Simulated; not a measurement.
BiO:

```
Bi O
1.0
     1.99990    1.15464    3.12233
    -1.99990    1.15464    3.12233
     0.00000   -2.30928    3.12233
Bi O
1 1
Cartesian
  0.0000 0.0000 0.0681
  0.0000 0.0000 2.5078
```

The cell comes from a database or a generator and needn't be the stable form of this composition.

Base run:

* Program: an electronic-structure code
* Functional: PBE
* Potentials or basis: built-in PAW
* Cutoff: 420 eV (not typed: the program's choice for these potentials)
* k mesh: 8 × 8 × 8
* Occupations: fermi-dirac, width 0.05 eV
* Spin: no spin polarisation

Its results: band gap on the k mesh none (metal or under the smearing width); pressure 0.4 GPa; largest force 0.014 eV/Å.

The run is repeated on the same cell with these changes: functional from PBE to r2SCAN; cutoff from 420 eV (not typed: the program's choice for these potentials) to 500 eV (not typed: the program's choice for these potentials). What comes out?

Band gap on the k mesh none (metal or under the smearing width); pressure -2.0 GPa; largest force 0.023 eV/Å.

Caveats: spin-orbit coupling is left out, which moves the levels of the heavy elements; an odd number of electrons without spin polarisation forces a metal; a magnetic or distorted state may lie lower; the PAW data sets come from PBE, with cores solved anew for the run's functional, which leaves a small shift of forces and pressure (some runs).

Wall-clock times with 2 atoms in the input: PBE band structure, 6.2 s; r2SCAN band structure, 9.7 s. They ran on 2 threads of Arm Neoverse V2. Launch command: `dft run input.yaml --threads 2 --pin off --max-ram 5632MiB --backend cpu --events-out ev --progress --plain --runs-dir out`. This isn't a like-for-like benchmark. The hosts were shared with other jobs. The program was a development build.
